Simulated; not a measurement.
Predict the output of the script below (unnamed code's Python interface).

The script reads `POSCAR`:
```text
RbH
1.0
   0.00000000    3.01850000    3.01850000
   3.01850000    0.00000000    3.01850000
   3.01850000    3.01850000    0.00000000
Rb H
1 1
Direct
   0.00000000    0.00000000    0.00000000
   0.50000000    0.50000000    0.50000000
```

Script `run_dfpt.py`:
```python
'''DFPT phonons of RbH.'''

from dataclasses import dataclass
from pathlib import Path

import dft
from ase.io import read
import numpy as np


@dataclass
class Options:
    n_empty: int = 8
    cutoff: int = 260
    functional: str = 'lda'
    kmesh: tuple[int, ...] = (6, 6, 6)


cfg = Options()

atoms = read('POSCAR', format='vasp')
structure = dft.Crystal.from_ase(atoms)

setup = (
    structure.calculation()
    .pseudopotentials('paw')
    .scf(extra_bands=cfg.n_empty, lower_state_search='off')
    .basis(cfg.cutoff)
    .functional(cfg.functional)
    .occupations(dft.OccupationsMethod.FIXED)
    .kpoints(*cfg.kmesh)
    .phonons('dfpt', dielectric=True, lo_to_directions=[(1, 0, 0)])
)
res = setup.run(threads=1, pin='off', runs_dir='runs')
ph = res.phonons

print('Gamma modes (1/cm):', ' '.join(f'{w:.1f}' for w in ph.gamma_omega_inv_cm))
print('in meV:', ' '.join(f'{w * 0.1239842:.2f}' for w in ph.gamma_omega_inv_cm))
field = res.phonons_dielectric
print('eps_inf diagonal:', np.round(np.diag(field.eps_inf), 3))
for site, z in zip(res.lattice.sites, field.zstar_e):
    print(f'Born charge {site.symbol:2s}', np.round(np.diag(z), 3) + 0.0)
rows = (Path(res.output_folder) / 'results' / 'optical_modes.tsv').read_text().splitlines()
for line in rows:
    if not line.startswith('#'):
        print('  '.join(f'{float(v):.3f}' for v in line.split()[:8]))
```

```console
$ python run_dfpt.py
DeckWarning: basis.ecutwfc = 260 eV is below the records' recommended 420 eV, and the density's cutoff is lower with it unless basis.ecutrho_ratio is high enough to keep the records' density cutoff: compare with a run at a higher cutoff
DeckWarning: phonons.dielectric: true without phonons.rigid_motions: the static dielectric tensor ε⁰ will be withheld (ε∞, Z* and the rows of modes are given); for a crystal or a slab, whose only [...]
Gamma modes (1/cm): 0.0 0.0 0.0 376.7 376.7 376.7
in meV: 0.00 0.00 0.00 46.70 46.70 46.70
eps_inf diagonal: [2.998 2.998 2.998]
Born charge Rb [1.039 1.039 1.039]
Born charge H  [-1.039 -1.039 -1.039]
0.000  0.000  0.000  376.691  3.000  74.993  1.084  -0.000
-0.577  0.577  0.577  376.691  2.000  49.996  0.722  0.361
-0.577  0.577  0.577  682.079  1.000  24.998  0.361  -0.361
```
(Warnings from the package without file and line, shortened.)

What to keep in mind:
- These settings explore the input space; cutoff and mesh may be short of convergence.
- The cutoff lies under the one recommended for these potentials.
- The cell isn't relaxed first, so the values belong to this volume.
- The starting cell is as deposited in a crystallographic database; the results hold for this polymorph, which needn't be the stable one.
- The structure is taken as given; imaginary modes can come from an unrelaxed or unstable start.
- Finished in 9.2 s on 1 thread of Arm Neoverse V2 (shared host), peak memory 0.45 GiB.

(Lines on the test bed's own set-up are left out of the output.)
